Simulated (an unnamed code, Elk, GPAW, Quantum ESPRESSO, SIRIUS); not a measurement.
Fitting the PBEsol energy curve of TaRu

Symmetry: Pm-3m, No. 221, cubic system. The conventional cell has a = 3.187 Å, b = 3.187 Å, c = 3.187 Å, α = 90.00°, β = 90.00°, γ = 90.00°. Around Ta (site symmetry m-3m) lie 8 Ru at 2.76 Å. Ru (site symmetry m-3m) is surrounded by 8 Ta at 2.76 Å.

The cell was scaled at fixed shape and fractions and run with SIRIUS, PseudoDojo 0.4.1 PBEsol standard (scalar relativistic), cutoff 1152 eV; PBEsol, k mesh 8 × 8 × 8 on the cell of 2 atoms, fermi-dirac occupations of 0.05 eV, no spin polarisation, no spin-orbit coupling. Energies are those that the program minimises, any entropy of the smearing included. For a metal such a mesh isn't converged to the digits shown.

```csv
V (Å³/atom),energy over the lowest row (meV/atom)
15.2140,5.07
15.5377,0.00
15.8614,?
16.1851,22.72
16.5088,48.24
16.8325,81.90
17.1562,122.83
```

Fit the third-order Birch-Murnaghan form, give V0, B0 and B′, and predict the energy left open.

With y = (V0/V)^(2/3), E = E0 + (9 V0 B0/16) [(y - 1)³ B′ + (y - 1)² (6 - 4y)]. Least squares through the rows shown give V0 = 15.5145 Å³/atom, E0 = -0.03 meV, B0 = 271.2 GPa (1 eV/Å³ = 160.218 GPa) and B′ = 4.35, with a largest miss of 0.01 meV. At V = 15.8614 the form with these constants gives 6.28 meV; the run gave 6.28 meV an atom. Other set-ups at this level, from all their volumes (Å³/atom, GPa): Elk, all-electron APW+lo, large basis: V0 15.505, B0 271.5; GPAW, PAW data sets generated for this functional: V0 15.515, B0 270.2; the unnamed code, all-electron LAPW, scalar-relativistic: V0 15.505, B0 271; Quantum ESPRESSO, GBRV 1.5 PBEsol: V0 15.486, B0 272.9.

Wall time of the runs with 2 atoms in the input: PBEsol equation of state in the unnamed code, 2.9 min on one thread. The hosts were shared with other jobs. The unnamed code was a development build. The version of Quantum ESPRESSO was 7.5.
